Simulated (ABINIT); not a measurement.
Here is an ABINIT 10.8.3 (patched build) calculation.

run.abi

```
# Datasets: ground state, then fixed potential
ndtset 2

# Pseudopotentials
pp_dirpath "./"
pseudos "Ta.LDA_PW-JTH.xml, N.LDA_PW-JTH.xml"

# Structure
acell 3*1.0
rprim
     0.0000000000     4.1787948431     4.1787948431
     4.1787948431     0.0000000000     4.1787948431
     4.1787948431     4.1787948431     0.0000000000
ntypat 2
znucl 73 7
natom 2
typat 1 2
xcart
     2.2113230000     2.2113230000     2.2113230000
     0.0000000000     0.0000000000     0.0000000000 Angstrom

# Plane-wave basis
ecut 25.0
pawecutdg 47.0

# Exchange and correlation
ixc 2

# Bands and occupations
occopt 3
tsmear 0.00183747

# SCF cycle
nstep 100

# Output
iomode 3
prtwf 0
prteig 0
prtebands 0
enunit 1
prtden1 1
prtvha1 1
prtvclmb1 1
prtpot1 1

# Dataset 1
kptopt1 1
ngkpt1 10 10 10
nshiftk1 1
shiftk1 0.0 0.0 0.0
nband1 13
tolvrs1 1.0e-9

# Dataset 2: bands along G-X-W-K-G-L-U-W-L-K
iscf2 -2
getden2 1
nband2 17
nbdbuf2 2
tolwfr2 1.0e-12
kptopt2 -9
ndivsm2 6
prteig2 1
prtvol2 -3
kptbounds2
     0.0000000000     0.0000000000     0.0000000000
     0.5000000000     0.0000000000     0.5000000000
     0.5000000000     0.2500000000     0.7500000000
     0.3750000000     0.3750000000     0.7500000000
     0.0000000000     0.0000000000     0.0000000000
     0.5000000000     0.5000000000     0.5000000000
     0.6250000000     0.2500000000     0.6250000000
     0.5000000000     0.2500000000     0.7500000000
     0.5000000000     0.5000000000     0.5000000000
     0.3750000000     0.3750000000     0.7500000000
```

Potentials or basis: JTH PAW LDA v2.0.

Command:

```bash
$ abinit run.abi > log 2>&1
```

(1) What does it give for the band gap on the k mesh?

## Answers

(1) none (metal or under the smearing width).

Caveat: spin-orbit coupling is left out, which moves the levels of the heavy elements.

Time and hardware: the LDA-PZ band structure behind this (2 atoms in its input) needed 53 s (wall time) on one thread of Arm Neoverse V2. The host was shared with other jobs, which can slow a run.
